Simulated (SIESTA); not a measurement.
The system is BaC2.

```
Ba C
1.0
    -2.20352    2.20352    3.63449
     2.20352   -2.20352    3.63449
     2.20352    2.20352   -3.63449
Ba C
1 2
Direct
  0.00000 0.00000 0.00000
  0.41299 0.41299 0.00000
  0.58701 0.58701 0.00000
```

The cell comes from a database or a generator and needn't be the stable form of this composition.

| Quantity | Value |
| --- | --- |
| Program | SIESTA 5.4.2 |
| Task | single point |
| Functional | PBEsol |
| Potentials or basis | PseudoDojo 0.4 standard (PBEsol files) |
| Basis | DZP (energy shift 0.003 Ry; two zetas on semicore shells; d shell added on Ba) |
| Grid cutoff | 500 Ry |
| Energy shift | 0.003 Ry |
| k mesh | 9 × 9 × 9 |
| Occupations | fermi-dirac, width 0.05 eV |
| Spin | no spin polarisation |

On this cell: pressure 1.2 GPa; largest force 2.821 eV/Å; band gap on the k mesh 1.59 eV, indirect (least direct gap 2.32 eV).

The same run follows on a disturbed copy (atoms moved at random, drawn with an rms of 0.05 Å):

```
Ba C
1.0
    -2.20352    2.20352    3.63449
     2.20352   -2.20352    3.63449
     2.20352    2.20352   -3.63449
Ba C
1 2
Direct
  0.00724 0.98409 0.99964
  0.40291 0.41242 0.99864
  0.57970 0.58688 0.00336
```

Q: What changes?

A: The energy moves by +8.5 meV/atom; pressure 1.7 GPa; largest force 3.318 eV/Å; band gap on the k mesh 1.60 eV, indirect (least direct gap 2.33 eV).

Forces on the atoms (eV/Å):
```
Ba   0.137 -0.126 -0.015
C   -0.079  0.031 -3.300
C   -0.057  0.095  3.316
```

Stress tensor (GPa, compression positive):
```
-1.56 -0.16  0.07
-0.16 -1.55  0.19
 0.07  0.19  8.12
```

Caveats: this set's barium file shifts pressures by up to 1 GPa against other sets; spin-orbit coupling is left out, which moves the levels of the heavy elements; an odd mesh through Γ misses points on the zone boundary, where band edges often lie; the basis of atomic orbitals isn't converged, which shifts pressures, moduli and gaps; forces of over 1 eV/Å show positions far from the minimum, so gaps and moduli don't describe the material at rest (some runs).

Of two timed runs behind this (PBEsol single point; inputs of 3 atoms), the shorter took 35 s of wall time and the longer 37 s, on one thread of Arm Neoverse V2. Launch command: `siesta BaC2.fdf > BaC2.out 2>&1`. The hosts were shared, so the times are rough.
